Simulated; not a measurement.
## Compressing Zr₂Al₃Zn: a fit and a missing row

Zr₂Al₃Zn, R-3m, a = 5.325 Å, c = 12.800 Å. The structure is a Materials Project entry; whether it is the stable form wasn't checked. The program: PBE, PAW, 420 eV, Γ-centred 9×9×9 mesh on 6 atoms, Gaussian smearing 0.10 eV; no spin polarisation. Shape and atoms are relaxed at each volume; pressure is positive in compression.

```tsv
V (Å³/atom)	P (GPa)
15.368	?
15.892	12.95
16.416	7.96
16.940	3.68
17.464	0.02
17.988	-3.12
18.512	-5.81
19.210	-8.79
```

Task: Take V0 = 17.464 Å³/atom, count pressures from its P0 = 0.02 GPa, fit the third-order Birch–Murnaghan form to the other rows, and predict the missing pressure.

Result: With the Eulerian strain f = ½[(V0/V)^(2/3) − 1] and y = (P − P0)/[3f(1 + 2f)^(5/2)], the form is the line y = B0 + 1.5 B0 (B0′ − 4) f. Rows (f, y): 0.03245, 113.5; 0.02106, 113.4; 0.01026, 113.0; -0.00976, 112.7; -0.01905, 112.4; -0.03078, 111.8. Means f = 0.0006967, y = 112.80; Σ(Δf)² = 0.003004, ΣΔfΔy = 0.07678; the slope is their ratio. y = 112.8 + 25.56 f GPa, so B0 = 112.8 GPa and B0′ = 4 + 2 × (25.56)/(3 × 112.8) = 4.15. At V = 15.368, f = 0.04449, y = 113.94 and P = 18.84 GPa. The run gave 18.78 GPa, so the fit is 0.06 GPa too high, a small miss on the scale of the series.

Wall times with 6 atoms in the input, where recorded: PBE fixed-volume relaxation (7 runs), 32 to 69 s each; PBE cell relaxation, 75 s. They ran on one thread (processor not recorded). Each time covers all that its run computed. The program was a development build.
